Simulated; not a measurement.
# ZrS: computed properties

These are results of DFT PBEsol, scalar-relativistic, plane waves, PAW, not measurements.

Cutoff 420 eV; k points 14×14×14 on the computed 2-atom cell (Γ-centred); Gaussian smearing, width 0.10 eV; no spin polarisation.

The structure is relaxed at this level of theory with its symmetry kept. Whether it is the stable form of this composition wasn't checked.

```cif
data_structure
_symmetry_space_group_name_H-M 'P 1'
_symmetry_Int_Tables_number 1
_cell_length_a 3.6530
_cell_length_b 3.6530
_cell_length_c 3.6530
_cell_angle_alpha 60.000
_cell_angle_beta 60.000
_cell_angle_gamma 60.000
_cell_volume 34.47
loop_
_atom_site_label
_atom_site_type_symbol
_atom_site_fract_x
_atom_site_fract_y
_atom_site_fract_z
_atom_site_occupancy
Zr1 Zr 0.00000 0.00000 0.00000 1
S1 S 0.50000 0.50000 0.50000 1
```

```
Space group                                                       : Fm-3m (No. 225)
Volume per atom                                                   : 17.23 Å³
Formation energy from the elements' standard states (uncorrected) : -1.537 eV/atom
Kohn–Sham band gap                                                : none (metal)
Density of states at the Fermi level                              : 1.21 states/eV per cell
Löwdin character within 0.5 eV of the Fermi level                 : Zr 4d 82 %, S 3p 8 %, unprojected 7 %
Bulk modulus                                                      : 148 GPa
Its pressure derivative                                           : 4.4
Bader charges (e)                                                 : Zr (1 in the cell) 1.56, S (1 in the cell) -1.56
```

Time and hardware: 8 of the runs behind this (inputs of 2 to 32 atoms) took 1.2 to 29 s of wall time each (median 5.8 s), on 1 to 8 threads of Intel Xeon 6975P-C (Granite Rapids) or Intel Xeon Platinum 8259CL (Skylake/Cascade Lake), where recorded. For example: PBEsol single point (5 runs), 4.7 to 29 s each on one thread; PBEsol cell relaxation, 8.6 s on one thread. This isn't a like-for-like benchmark. Some hosts were shared, and the program was a development build.
